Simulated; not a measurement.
**Clamped-ion strain scan in Sr₂ZnN₂**

Computed with DFT LDA, scalar-relativistic, plane waves, PAW. The runs took a 420 eV cutoff, a Γ-centred 10×10×10 mesh and Gaussian smearing (0.05 eV). No spin polarisation. Energies are free energies at this smearing, counted from the undisturbed cell; pressure is positive in compression.

Zero of the scan (as given, not relaxed at this level; it stands at -6.2 GPa, and it needn't be the usual structure):

```yaml
crystal:
  lattice:
    - [-1.92840, 1.92840, 6.46750]
    - [1.92840, -1.92840, 6.46750]
    - [1.92840, 1.92840, -6.46750]
  atoms:
    - { symbol: Sr, position: [0.34090, 0.34090, 0.00000] }
    - { symbol: Sr, position: [0.65910, 0.65910, 0.00000] }
    - { symbol: Zn, position: [0.00000, 0.00000, 0.00000] }
    - { symbol: N, position: [0.14490, 0.14490, 0.00000] }
    - { symbol: N, position: [0.85510, 0.85510, 0.00000] }
```

The cell is strained by ε times the Voigt pattern (1, 1, 0, 0, 0, 0) (xx, yy, zz, yz, xz, xy; engineering shear) with fractional coordinates fixed.

| ε | ΔE (meV/atom) |
| --- | --- |
| -0.0400 | -7.8 |
| -0.0200 | -12.3 |
| 0.0000 | 0.0 |
| 0.0100 | 11.4 |
| 0.0300 | 43.0 |
| 0.0400 | 62.5 |

(1) Predict the gap on the mesh (eV) at each point.

Results:

(1)
```tsv
ε	gap on the mesh (eV)
-0.0400	0.57
-0.0200	0.61
0.0000	0.63
0.0100	0.62
0.0300	0.59
0.0400	0.57
```

Run times: 6 of the runs behind this (LDA single point; inputs of 5 atoms) took 14 to 18 s of wall time each (median 17 s), on one thread (processor not recorded). The program was a development build.
